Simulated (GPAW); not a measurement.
In:

```
CELL_PARAMETERS angstrom
3.33548 0.00000 0.00000
-1.66774 2.88861 0.00000
0.00000 0.00000 5.50914
ATOMIC_POSITIONS crystal
In 0.66667 0.33333 0.75000
In 0.33333 0.66667 0.25000
```

This isn't the form of In at room conditions, which is tetragonal.

* Program: GPAW 26.7.0
* Task: relaxation of cell and atoms
* Functional: PBEsol
* Dispersion: D3(BJ)
* Potentials or basis: PAW data sets generated in the run's folder for this functional
* Cutoff: 600 eV
* Basis: pw
* k mesh: 8 × 8 × 4
* Occupations: fermi-dirac, width 0.05 eV
* Spin: no spin polarisation

At the start: pressure -3.8 GPa; volume 26.54 Å³/atom.

**Question.** Where does the relaxation end?

**Answer.** Over 10 steps the energy falls by 46.4 meV/atom and the volume is 24.44 Å³/atom (-7.9 %); space group P6_3/mmc (No. 194, to 0.05 Å).

The path:
```csv
step,energy change (eV),largest force (eV/Å),pressure (GPa),volume (Å³)
1,0.0000,0.0000,-3.85,53.08
2,-0.0167,0.0000,-3.42,52.36
3,-0.0676,0.0000,1.46,47.13
4,-0.0726,0.0000,0.06,48.28
5,-0.0744,0.0000,0.08,48.26
6,-0.0842,0.0000,0.15,48.31
7,0.0265,0.0000,1.71,48.91
8,-0.0926,0.0000,0.07,48.85
9,-0.0928,0.0000,0.00,48.85
10,-0.0928,0.0000,0.00,48.88
```

Final structure:
```
CELL_PARAMETERS angstrom
3.15788 0.00000 0.00000
-1.57894 2.73480 0.00000
0.00000 0.00000 5.65986
ATOMIC_POSITIONS crystal
In 0.66667 0.33333 0.75000
In 0.33333 0.66667 0.25000
```

Caveat: the real-space grid changes only in steps as the cell moves; pairwise dispersion overbinds metals, which lowers pressure and volume.

The PBEsol+D3(BJ) cell relaxation behind this (2 atoms in its input) took 2.8 min (wall time) on one thread of Arm Neoverse V2. The host was shared with other jobs.
